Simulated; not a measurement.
Relaxed bulk NbP2:

```cif
data_structure
_symmetry_space_group_name_H-M 'P 1'
_symmetry_Int_Tables_number 1
_cell_length_a 4.7389
_cell_length_b 4.7389
_cell_length_c 7.5670
_cell_angle_alpha 117.021
_cell_angle_beta 117.021
_cell_angle_gamma 40.538
_cell_volume 96.63
loop_
_atom_site_label
_atom_site_type_symbol
_atom_site_fract_x
_atom_site_fract_y
_atom_site_fract_z
_atom_site_occupancy
Nb1 Nb 0.84041 0.84041 0.79964 1
Nb2 Nb 0.15959 0.15959 0.20036 1
P1 P 0.59688 0.59688 0.89980 1
P2 P 0.40312 0.40312 0.10020 1
P3 P 0.13391 0.13391 0.52597 1
P4 P 0.86609 0.86609 0.47403 1
```

Miller indices refer to the conventional cell of C2/m (No. 12), a = 8.891 Å, b = 3.283 Å, c = 7.567 Å, α = 90.00°, β = 118.97°, γ = 90.00°.

The (001) slab of 12 planes, 12.9 Å thick with 15 Å of vacuum as cut; outer planes P (top) and P (bottom).

Level of theory: DFT PBE, scalar-relativistic, plane waves, PAW. Settings: cutoff 420 eV, Γ-centred mesh 11×8×1 on the computed 12-atom cell, Gaussian smearing of 0.10 eV; no spin polarisation. A dipole correction removes the field between periodic images along c.

With the atoms at the bulk's places:

For the slab as cut, the surface energy (mean of both faces) is 2.30 J/m² and the work function is 5.98 eV.

**Question.** What changes when all atoms relax within this surface cell and its symmetry?

**Answer.** The energy falls by 0.745 J/m² a face, and the largest move is 1.13 Å.

```json
{
 "Surface energy (mean of both faces)": "1.56 J/m²",
 "Work function": "4.97 eV"
}
```

```csv
plane (bottom to top),atoms,"spacing to next, bulk (Å)",relaxed (Å),change (%)
1,P,1.812,1.136,-37.3
2,Nb,0.663,0.631,-4.8
3,P,1.327,1.360,+2.5
4,P,0.663,0.698,+5.3
5,Nb,1.812,1.794,-1.0
6,P,0.344,0.371,+7.9
7,P,1.812,1.794,-1.0
8,Nb,0.663,0.698,+5.3
9,P,1.327,1.360,+2.5
10,P,0.663,0.631,-4.8
11,Nb,1.812,1.136,-37.3
12,P,,,
```

Wall time of the runs, where recorded: PBE single point (2 runs, 6 to 12 atoms), 25 to 96 s each on one thread of Intel Xeon Platinum 8488C (Sapphire Rapids); PBE cell relaxation (6 atoms), 3.3 min on one thread of Intel Xeon Platinum 8375C (Ice Lake); PBE relaxation (12 atoms), 16 min on one thread of Intel Xeon Platinum 8488C (Sapphire Rapids). Launch command: `dft run input.yaml --threads 1 --pin off --max-ram 2560MiB --backend cpu --events-out ev --progress --plain --runs-dir out`. Each time covers all that its run computed. The hosts were shared with other jobs. The program was a development build.
